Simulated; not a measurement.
**Sn: the effect of functional**

Crystal: Sn.

```
CELL_PARAMETERS angstrom
-1.86905 1.86905 1.86905
1.86905 -1.86905 1.86905
1.86905 1.86905 -1.86905
ATOMIC_POSITIONS crystal
Sn 0.00000 0.00000 0.00000
```

This isn't the form of Sn at room conditions, which is tetragonal (white tin).

The cell isn't the ideal one: volume scaled by 0.96.

Alike in all runs:

```yaml
Program: an electronic-structure code
Task: single point
Potentials_or_basis: all-electron LAPW, scalar-relativistic
Basis_error_allowed: 0.001 eV/atom
k_mesh: 10 × 10 × 10
Occupations: fermi-dirac, width 0.05 eV
Spin: no spin polarisation
```

```tsv
functional	cutoff	pressure (GPa)
LDA	178 eV (chosen from the basis error)	-1.6
PBEsol	177 eV (chosen from the basis error)	?
r2SCAN	177 eV (chosen from the basis error)	1.3
```

Q: What does the run with functional PBEsol give?

A: Pressure -0.3 GPa.

Run times: 3 timed runs behind this took 2.4 to 3.3 s of wall time each, on one thread of AMD EPYC 7R13 (Zen 3) or Intel Xeon Platinum 8559C (Emerald Rapids). The hosts were shared, so the times are rough. The program was a development build.
